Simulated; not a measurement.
Calculated with an electronic-structure code: LaB$_{2}$C$_{2}$, single run

Launch command:

```bash
dft run input.yaml --threads 1 --pin off --max-ram 2560MiB --backend cpu --events-out ev --progress --plain --runs-dir out
```

Input:

```yaml
crystal:
  lattice:
    - [3.783673, 0.0, 0.0]
    - [0.0, 3.783673, 0.0]
    - [0.0, 0.0, 7.844652]
  atoms:
    - { symbol: C, position: [0.173, 0.5, 0.25] }
    - { symbol: C, position: [0.5, 0.827, 0.75] }
    - { symbol: C, position: [0.827, 0.5, 0.25] }
    - { symbol: C, position: [0.5, 0.173, 0.75] }
    - { symbol: La, position: [0.0, 0.0, 0.0] }
    - { symbol: La, position: [0.0, 0.0, 0.5] }
    - { symbol: B, position: [0.5, 0.226, 0.25] }
    - { symbol: B, position: [0.226, 0.5, 0.75] }
    - { symbol: B, position: [0.5, 0.774, 0.25] }
    - { symbol: B, position: [0.774, 0.5, 0.75] }
  symmetry: { tolerance: 0.0003 }
kpoints:
  mp_grid: { grid: [5, 5, 3], shift: [0, 0, 0] }
magnetization:
  spin_polarized: false
scf:
  occupations: { method: tetrahedron_uncorrected }
hamiltonian:
  pseudopotentials: { kind: paw }
  xc: pbe
basis:
  ecutwfc: 420
output:
  forces: true
  stress: true
  eigenvalues: true
```

Origin of the cell: a database entry, scaled a little.

Output (shortened):

```
SCF iter   1: F=—  HF=-14129.973151 eV  Δρ=4.04e-3  dr2=2.50e-2  defer=3
SCF iter   2: F=—  HF=-14129.969746 eV  Δρ=2.06e-3  dr2=5.85e-3  defer=42
SCF iter   3: F=—  HF=-14129.968966 eV  Δρ=4.21e-4  dr2=2.27e-4  defer=42
SCF iter   4: F=—  HF=-14129.968934 eV  Δρ=9.89e-5  dr2=9.29e-6  defer=42
SCF iter   5: F=—  HF=-14129.968942 eV  Δρ=2.04e-5  dr2=6.83e-7  defer=42
SCF iter   6: F=—  HF=-14129.968942 eV  Δρ=8.15e-6  dr2=1.15e-7
SCF iter   7: F=-14129.968942 eV  HF=-14129.968942 eV  Δρ=2.91e-6  dr2=1.75e-8
SCF 1 converged in 7 iterations: F = -14129.968942 eV  dr2 = 1.75e-8
SCF converged after 7 iterations
Free energy (F): -14129.968942 eV
Harris-Foulkes:  -14129.968942 eV  (|F-HF|=2.17e-9)
Internal energy: -14129.964330 eV  (E = F + TS)
E sigma→0 (E₀):  -14129.968942 eV
Entropy (-TS):   -0.004613 eV (-0.461 meV/atom)
Fermi energy:    12.739984 eV
--- Per-component energies (eV) ---
  E_band       = 72.171651
  E_kinetic    = 957.989865
  E_local      = -1016.854085  (includes V_loc(G=0)·N_el)
  E_nonlocal   = 349.773495
  E_hartree    = 321.703667
  E_xc         = -606.006285
  E_vxc        = -694.730153  (∫ρ·V_xc dr)
  E_paw        = -11546.873491  (= ΣΔE_a)
  E_vpaw       = -167.412342  (= ΣTr[D̂ρ^β])
  E_aug_tail   = 0.000023  (compensation charges beyond the density's cutoff)
  E_ewald      = -2589.697519
  E_smearing   = -0.004613  (= −TS)
  Σ components = -14129.968942   (vs F -14129.968942, Δ=0.00e0)
--- Forces (eV/Å), atoms counted from 1 ---
  atom   1  C      5.076285     0.000000     0.000000
  atom   2  C      0.000000    -5.076285     0.000000
  atom   3  C     -5.076285     0.000000     0.000000
  atom   4  C      0.000000     5.076285     0.000000
  atom   5  La     0.000000     0.000000     0.000000
  atom   6  La     0.000000     0.000000     0.000000
  atom   7  B      0.000000    -0.849135     0.000000
  atom   8  B     -0.849135     0.000000     0.000000
  atom   9  B      0.000000     0.849135     0.000000
  atom  10  B      0.849135     0.000000     0.000000
  max |Σ_I F_I| component: 8.88e-16 eV/Å
--- Stress (GPa, compression-positive) ---
       12.416524       0.000000       0.000000
        0.000000      12.416524       0.000000
        0.000000       0.000000       6.226158
  P = ⅓ Tr σ = 10.3531 GPa (103.531 kbar)
```

Caveats: no spin-orbit coupling, though heavy elements are present; the k mesh is coarse if the cell is a metal.

The run took 7.9 s on 1 thread of Arm Neoverse N1 (shared host), peak memory 0.39 GiB, from the program's own first density.
